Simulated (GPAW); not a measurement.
Input of a GPAW 26.7.0 run:

Contents of run.py:

```python
from ase.calculators.mixing import SumCalculator
from ase.eos import EquationOfState
from ase.io import Trajectory, read
from ase.units import GPa
from dftd3.ase import DFTD3
from gpaw import GPAW, PW

atoms = read('POSCAR')

traj = Trajectory('eos.traj', 'w')
volumes, energies = [], []
for x in [0.94, 0.96, 0.98, 1.0, 1.02, 1.04, 1.06]:
    a = atoms.copy()
    a.set_cell(atoms.cell * x**(1 / 3), scale_atoms=True)
    calc = GPAW(mode=PW(800),
                xc='MGGA_X_RSCAN+MGGA_C_RSCAN',
                kpts={'size': (10, 10, 10), 'gamma': True},
                occupations={'name': 'fermi-dirac', 'width': 0.05},
                nbands=11,
                convergence={'density': 1e-05, 'energy': 1e-05},
                maxiter=150,
                txt=f'eos-{x:.2f}.txt')
    a.calc = SumCalculator([calc, DFTD3(method='rscan', damping='d3bj')])
    energies.append(a.get_potential_energy())
    volumes.append(a.get_volume())
    p = -a.get_stress()[:3].mean() / GPa
    calc.write(f'eos-{x:.2f}.gpw')
    traj.write(a)
    print(f'{x:.2f} {volumes[-1]:10.4f} A^3 {energies[-1]:14.6f} eV {p:9.3f} GPa', flush=True)

v0, e0, B = EquationOfState(volumes, energies, eos='birchmurnaghan').fit()
print(f'V0 = {v0:.4f} A^3, E0 = {e0:.6f} eV, B0 = {B / GPa:.2f} GPa')
```

The input POSCAR:

```
C
1.0
    0.0000000000      1.7833700000      1.7833700000
    1.7833700000      0.0000000000      1.7833700000
    1.7833700000      1.7833700000      0.0000000000
C
2
Direct
    0.7500000000      0.7500000000      0.7500000000
    0.5000000000      0.5000000000      0.5000000000
```

Potentials or basis: GPAW PAW data sets (gpaw-data 1.2.1), pw.

Command:

```console
$ OMP_NUM_THREADS=1 python run.py
```

(1) What does it give for the bulk modulus?

(2) Estimate the equilibrium volume.

Results:

(1) 460 GPa (rough).

(2) 5.58 Å³/atom (rough: see the caveat).

Caveat: the PAW data sets were made with another functional, which shifts forces and pressure a little.

The rSCAN+D3(BJ) equation of state behind this (2 atoms in its input) took 2.1 min of wall time on one thread of AMD EPYC 7R43 (Zen 3). The host was shared with other jobs, which can slow a run.
